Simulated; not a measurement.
All cells below were computed with r2SCAN (plane-wave PAW, no spin polarisation, atoms fixed as given).

Question: Rank them by the largest force on an atom, smallest first.
A.
NaAsBr (500 eV, 7×7×5 mesh on the cell that ran, as a rule the primitive one, fermi-dirac 0.0621 eV)
Space group P4/nmm:1 (No. 129). a = 4.757 Å, b = 4.757 Å, c = 7.678 Å, α = 90.00°, β = 90.00°, γ = 90.00°
```tsv
atom	site	symmetry	x	y	z
Br	2a	-4m2	0.0000	0.0000	0.0000
Na	2c	4mm	0.5000	0.0000	0.6539
As	2c	4mm	0.5000	0.0000	0.2234
```
B.
LaGa2H2 (500 eV, 5×5×4 mesh on the cell that ran, as a rule the primitive one, fermi-dirac 0.0169 eV)
```
CELL_PARAMETERS angstrom
2.18224 3.86918 0.03892
-2.20875 3.88448 -0.06017
0.10599 -0.01312 4.79740
ATOMIC_POSITIONS crystal
Ga 0.30830 0.34668 0.45358
Ga 0.66444 0.66238 0.52758
H 0.36310 0.32752 0.08905
H 0.67428 0.67281 0.90594
La 0.01910 0.99953 0.00258
```
C.
LaMgTl (500 eV, 5×5×7 mesh on the cell that ran, as a rule the primitive one, fermi-dirac 0.1 eV)
Space group P-62m (No. 189). a = 7.792 Å, b = 7.792 Å, c = 4.766 Å, α = 90.00°, β = 90.00°, γ = 120.00°
```tsv
atom	site	symmetry	x	y	z
La	3f	m2m	0.4237	0.0000	0.0000
Mg	3g	m2m	0.7552	0.0000	0.5000
Tl	1a	-62m	0.0000	0.0000	0.0000
Tl	2d	-6..	0.6667	0.3333	0.5000
```

Answer: C (0.14 eV/Å), A (0.40 eV/Å), B (1.06 eV/Å).

Origins: NaAsBr, a known structure type with other elements, at an estimated volume; LaMgTl, a database entry at a rescaled volume; LaGa2H2, a known structure type with other elements, at an estimated volume. Caveats for one or more cells: many states at the Fermi level without spin polarisation, so a magnetic state may lie lower; the k mesh is coarse if the cell is a metal.

Timing: 3 timed runs behind this (inputs of 5 to 9 atoms) took 47 s to 1.7 min of wall time each, on one thread (processor not recorded). The program was a development build.
